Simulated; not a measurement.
# One atom moved over a plane in ScPd

Computed with an electronic-structure code, DFT r2SCAN, scalar-relativistic, plane waves, PAW. The runs took a 500 eV cutoff, a Γ-centred 14×14×14 mesh and Gaussian smearing (0.15 eV). No spin polarisation. Energies are free energies at this smearing, counted from the undisturbed cell; pressure is positive in compression.

Zero of the scan (as given, not relaxed at this level; it stands at 1.2 GPa, and it needn't be the usual structure):

```xyz
2
Lattice="3.2830 0.0000 0.0000 0.0000 3.2830 0.0000 0.0000 0.0000 3.2830" Properties=species:S:1:pos:R:3 pbc="T T T"
Sc    1.6415    1.6415    1.6415
Pd    0.0000    0.0000    0.0000
```

Atom 1 (Sc) is moved by p along (0.707, 0.707, 0.000) and q along (0.000, 0.000, 1.000) (Å), all else fixed. Points are written (p, q).

Energy above the undisturbed cell in eV/cell (a dash: not computed):

```
 p \ q  -0.200  -0.100  0.000  0.100  0.200
-0.200    0.14    0.08   0.07   0.08   0.14
-0.100    0.08       –   0.02      –   0.08
 0.000    0.07    0.02   0.00   0.02   0.07
 0.100    0.08       –   0.02      –   0.08
 0.200    0.14    0.08   0.07   0.08   0.14
```

Pressure in GPa:

```
 p \ q  -0.200  -0.100  0.000  0.100  0.200
-0.200     3.8     2.8    2.5    2.8    3.8
-0.100     2.8       –    1.5      –    2.8
 0.000     2.5     1.5    1.2    1.5    2.5
 0.100     2.8       –    1.5      –    2.8
 0.200     3.8     2.8    2.5    2.8    3.8
```

Cost: 8 of the runs behind this (r2SCAN single point; inputs of 2 atoms) took 8.9 to 90 s of wall time each (median 63 s), on one thread of Arm Neoverse V1. Launch command: `dft run input.yaml --threads 1 --pin off --max-ram 2560MiB --backend cpu --events-out ev --progress --plain --runs-dir out`. The hosts were shared with other jobs. The program was a development build.
